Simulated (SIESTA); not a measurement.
# TaAl3 under changes of volume

One of the cells (16.066 Å³/atom); the others are scaled copies at fixed shape and fractional positions:

```xyz
4
Lattice="-1.9333 1.9333 4.2984 1.9333 -1.9333 4.2984 1.9333 1.9333 -4.2984" Properties=species:S:1:pos:R:3 pbc="T T T"
Ta    0.0000    0.0000    4.2984
Al    1.9333    0.0000    2.1492
Al    0.0000    1.9333    2.1492
Al    0.0000    0.0000    0.0000
```

```yaml
Program: SIESTA 5.4.2
Functional: PBEsol
Potentials_or_basis: PseudoDojo 0.4 standard (PBEsol files)
Basis: DZP (energy shift 0.003 Ry; two zetas on semicore shells)
Grid_cutoff: 800 Ry
Energy_shift: 0.003 Ry
k_mesh: 10 × 10 × 10
Occupations: fermi-dirac, width 0.05 eV
Spin: no spin polarisation
```

```tsv
volume (Å³/atom)	energy over the lowest point (meV/atom)	pressure (GPa)
14.806	17.77	7.9
15.121	?	?
15.436	0.00	1.4
16.066	5.60	-4.0
16.381	15.72	-6.2
16.696	30.10	-8.3
```

**Question.** What does the run at 15.121 Å³/atom give?

**Answer.** Energy over the lowest point 5.66 meV/atom; pressure 4.5 GPa.

Worked out: A Birch-Murnaghan fit of order 3 (a polynomial in V^(-2/3)) to the other rows has its minimum at 15.58 Å³/atom with B0 = V·E''(V) = 139 GPa and B' = 4.2 at fixed shape and positions, which overstates the stiffness. It gives 5.65 meV/atom at 15.121 Å³/atom, against the run's 5.66, and -dE/dV = 4.5 GPa, against 4.5.

Energies are extrapolated to zero smearing.

Caveats: short orbitals over semicore shells can move pressures by several GPa; the basis of atomic orbitals isn't converged, which shifts pressures, moduli and gaps.

Cost: 6 timed runs behind this (PBEsol single point; inputs of 4 atoms) took 4 to 4.7 min of wall time each (median 4.2 min), on one thread of Intel Xeon 6975P-C (Granite Rapids). Launch command of the longest: `siesta TaAl3.fdf > TaAl3.out 2>&1`. The hosts were shared with other jobs.
